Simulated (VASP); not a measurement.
HgF:

```
Hg F
1.0
    -1.83000    1.83000    5.45000
     1.83000   -1.83000    5.45000
     1.83000    1.83000   -5.45000
Hg F
2 2
Direct
  0.88900 0.88900 0.00000
  0.11100 0.11100 0.00000
  0.67700 0.67700 0.00000
  0.32300 0.32300 0.00000
```

* Program: VASP 6.6.1
* Task: single point
* Functional: PBE
* Potentials or basis: VASP PAW PBE potentials, release 64 (Hg, F)
* Cutoff: 520 eV
* k mesh: 10 × 10 × 10
* Occupations: fermi-dirac, width 0.05 eV
* Spin: no spin polarisation

On this cell: pressure 4.6 GPa; largest force 2.741 eV/Å; band gap on the k mesh 1.35 eV, indirect (least direct gap 2.20 eV).

The same run follows on a disturbed copy (atoms moved at random, drawn with an rms of 0.05 Å):

```
CELL_PARAMETERS angstrom
-1.83000 1.83000 5.45000
1.83000 -1.83000 5.45000
1.83000 1.83000 -5.45000
ATOMIC_POSITIONS crystal
Hg 0.90160 0.89917 0.01309
Hg 0.09782 0.10087 0.99243
F 0.68245 0.67775 0.99439
F 0.31798 0.32827 0.99751
```

Q: What does the disturbed cell give?

A: The energy moves by +155.1 meV/atom; pressure 8.9 GPa; largest force 7.032 eV/Å; band gap on the k mesh 1.72 eV, indirect (least direct gap 2.39 eV).

Forces in eV/Å, atoms in the order of the input:
```
Hg   0.039  0.106 -6.790
Hg  -0.049 -0.136  7.030
F    0.065  0.012  0.486
F   -0.054  0.018 -0.727
```

Stress tensor (GPa, compression positive):
```
 0.93  0.00 -0.53
 0.00  0.95 -0.73
-0.53 -0.73 24.97
```

Caveats: spin-orbit coupling is left out, which moves the levels of the heavy elements; forces of over 1 eV/Å show positions far from the minimum, so gaps and moduli don't describe the material at rest (some runs).

A k mesh can miss the band edges.

Time and hardware: of two timed runs behind this (PBE single point; inputs of 4 atoms), the shorter took 2.7 min of wall time and the longer 13 min, on one MPI rank of Intel Xeon 6975P-C (Granite Rapids). Launch command: `mpirun -np 1 vasp_std > vasp.out`. The hosts were shared with other jobs.
